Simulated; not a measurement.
Predict the output of the script below (unnamed code's Python interface).

`agbro3.py`:
```python
"""Effective masses of AgBrO3 by finite differences."""

import dft as az
import numpy as np

cell = (
    az.Lattice.of((2.806091, 1.620097, 2.832625), (-2.806091, 1.620097, 2.832625), (0.0, -3.240195, 2.832625))
    .atom("Ag", (0.959355, 0.959355, 0.959355))
    .atom("Br", (0.493045, 0.493045, 0.493045))
    .atom("O", (0.097181, 0.567592, 0.567592))
    .atom("O", (0.567592, 0.567592, 0.097181))
    .atom("O", (0.567592, 0.097181, 0.567592))
)

model = cell.calculation()
model = model.pseudopotentials("paw")
model = model.functional(az.Functional.LDA)
model = model.kpoints(4)
model = model.occupations("fixed")
# find the band extrema among the mesh points first
result = model.band_table().run()
data = result.report
levels = np.array(data["eigenvalues_ev"])
filled = round(data["n_electrons"] / 2)
edges = {"top filled band": (filled - 1, levels[:, filled - 1].argmax()), "lowest empty band": (filled, levels[:, filled].argmin())}
gap = levels[:, filled].min() - levels[:, filled - 1].max()
print(f"gap on the mesh {gap:.3f} eV")
if gap <= 0.05:
    print("no gap: band-edge masses have no meaning here")
    edges = {}
reciprocal = 2 * np.pi * np.linalg.inv(result.lattice.cell_ang).T
step = 0.006  # 1/A

# second differences give the curvature tensor; masses are hbar^2/m_e = 7.61996 eV A^2 over its eigenvalues
# a slope that is not zero means that the extremum lies off this mesh point
pairs = [(0, 1), (0, 2), (1, 2)]
moves = [sign * axis for axis in np.eye(3) for sign in (-1, 1)]
moves += [s1 * np.eye(3)[i] + s2 * np.eye(3)[j] for i, j in pairs for s1 in (1, -1) for s2 in (1, -1)]
for name, (band, index) in edges.items():
    together = int(np.sum(np.abs(levels[index] - levels[index, band]) < 2e-3))
    print(name, "at k =", np.round(data["kpoints_frac"][index], 4), f"E = {levels[index, band]:.4f} eV, degeneracy {together}")
    centre = np.array(data["kpoints_frac"][index]) @ reciprocal
    points = [centre] + [centre + step * move for move in moves]
    table = model.band_structure(points, intervals=1, cartesian=True).run().band_structure().channels[0].eigenvalues_ev
    if together > 1:
        level = np.flatnonzero(np.abs(levels[index] - levels[index, band]) < 2e-3)
        along = (table[1, level] + table[2, level] - 2 * table[0, level]) / step ** 2
        print("  degenerate level, no single mass tensor; masses of its branches along x:", np.round(7.61996 / along, 3), "m_e")
        continue
    e = table[:, band]
    hessian = np.diag((e[1:7:2] + e[2:7:2] - 2 * e[0]) / step ** 2)
    for (i, j), (pp, pm, mp, mm) in zip(pairs, e[7:].reshape(3, 4)):
        hessian[i, j] = hessian[j, i] = (pp - pm - mp + mm) / (4 * step ** 2)
    curvatures, axes = np.linalg.eigh(hessian)
    slope = (e[2:7:2] - e[1:7:2]) / (2 * step)
    print("  slope (eV A):", np.round(slope, 3) + 0.0, "" if np.abs(slope).max() < 0.05 else "- no extremum here, so these are local curvatures and no band-edge masses")
    for curvature, axis in zip(curvatures, axes.T):
        print(f"  principal mass {7.61996 / curvature:8.3f} m_e along", np.round(axis, 2) + 0.0)
```

```console
$ python agbro3.py
DeckWarning: basis.ecutwfc = 420 eV, auto-derived from the records' recommended cutoffs: set by Ag (normal level)
gap on the mesh 2.069 eV
top filled band at k = [-0.5 -0.5 -0.5] E = 5.2901 eV, degeneracy 2
  degenerate level, no single mass tensor; masses of its branches along x: [-45.461   1.025] m_e
lowest empty band at k = [0. 0. 0.] E = 7.3587 eV, degeneracy 1
  slope (eV A): [0. 0. 0.]
  principal mass    0.712 m_e along [ 0.  0. -1.]
  principal mass    0.444 m_e along [0. 1. 0.]
  principal mass    0.444 m_e along [-1.  0.  0.]
```
(Warnings from the package without file and line.)

Total energies depend on the potentials; only differences at equal settings carry meaning. A total without «per atom» is that of the whole cell that was run. Semilocal gaps usually lie well under measured ones. The computed bands are complete only to about 4.0 eV above the Fermi level. The structure comes from a database of computed cells and needn't be a stable or known phase. Gaps and levels are Kohn-Sham values on a finite set of k-points, without spin-orbit coupling. The masses are finite-difference curvatures at extrema found on a coarse mesh, which needn't be the true band edges; a step that is long against the gap makes them too heavy. At a valence maximum the curvature is negative (the hole mass is its size); mixed signs mark a saddle. Spin-orbit coupling is left out, and light masses scale with the Kohn-Sham gap. Timing: 13 s on 1 thread of Arm Neoverse V1 (shared host), peak memory 0.4 GiB.
